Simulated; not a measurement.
A 6-atom cell of HgS (P3_221) from a materials database, relaxed with r2SCAN+rVV10. Hg is surrounded by 2 S at 2.39 Å; S is surrounded by 2 Hg at 2.39 Å.

Space group P3_221 (No. 154). a = 4.160 Å, b = 4.160 Å, c = 9.536 Å, α = 90.00°, β = 90.00°, γ = 120.00°
```
atom  site  symmetry       x       y       z
  Hg    3a       .2.  0.2770  0.0000  0.6667
   S    3b       .2.  0.5076  0.0000  0.1667
```

The questions ask for values computed with an electronic-structure code on this geometry. Calculated for a static, non-magnetic cell.

Given (12×12×4 mesh): With r2SCAN the valence top lies at k = (-0.083, 0.083, 3/8) and the conduction bottom at Γ, 1.66 eV higher; the smallest vertical gap, at Γ, is 1.70 eV.

Problem. What does PBE+SOC give for the gap (12×12×4 mesh)?

Solution. PBE+SOC gives an indirect gap of 1.36 eV, from k = (-0.083, 0.083, 3/8) to Γ; the least direct gap is 1.42 eV at Γ. The gap differs by -0.30 eV from r2SCAN's.

Problem. What does DDH-PBE0 give for the gap (6×6×2 mesh)?

Solution. The DDH-PBE0 gap is indirect, 2.06 eV (k = (-0.083, 0.083, 3/8) to Γ), below the direct gap of 2.10 eV at Γ. The share of exact exchange is 0.118. The gap differs by +0.40 eV from r2SCAN's.

Problem. Order these levels by the gap that they give, smallest first.
A. HSE06
B. DDH-PBE0
C. LDA
D. r2SCAN
E. r2SCAN0
F. PBE0

Solution. C (1.26 eV), D (1.66 eV), B (2.06 eV), A (2.21 eV), F (2.87 eV), E (3.07 eV).

Problem. What do these levels agree on?

Solution. Direct and least gap lie within 0.04 eV at some levels, so the kind of gap isn't settled.

Only the levels marked +SOC include spin-orbit coupling.

Where an edge lies off the special points, it is a point of the mesh or the k point where a search put PBE's edge or least direct gap, reused for the other functionals, whose own edges may lie a little apart.

Coordinates of k points refer to the reciprocal vectors of the primitive cell of the runs.

The meshes of the hybrids are coarse, so their gaps aren't converged to the digits shown.

PBE's own run along the path (1.38 eV) came before the search for the edges and missed one, so it isn't listed.

Run times: 11 timed runs behind this (inputs of 6 atoms) took 9.9 s to 2 min of wall time each (median 58 s), on 2 threads of AMD EPYC 7R13 (Zen 3), plus one NVIDIA H100 GPU for 5 of the runs. For example: LDA single point, 17 s on 2 threads; PBE band structure, 25 s on 2 threads; r2SCAN single point, 29 s on 2 threads; PBE0 single point, 63 s on one NVIDIA H100 GPU, with 2 threads; r2SCAN0 single point, 79 s on one NVIDIA H100 GPU, with 2 threads; r2SCAN+rVV10 relaxation, 1.7 min on 2 threads. The times give a sense of scale, and aren't a controlled comparison. The hosts were shared with other jobs. The program was a development build.
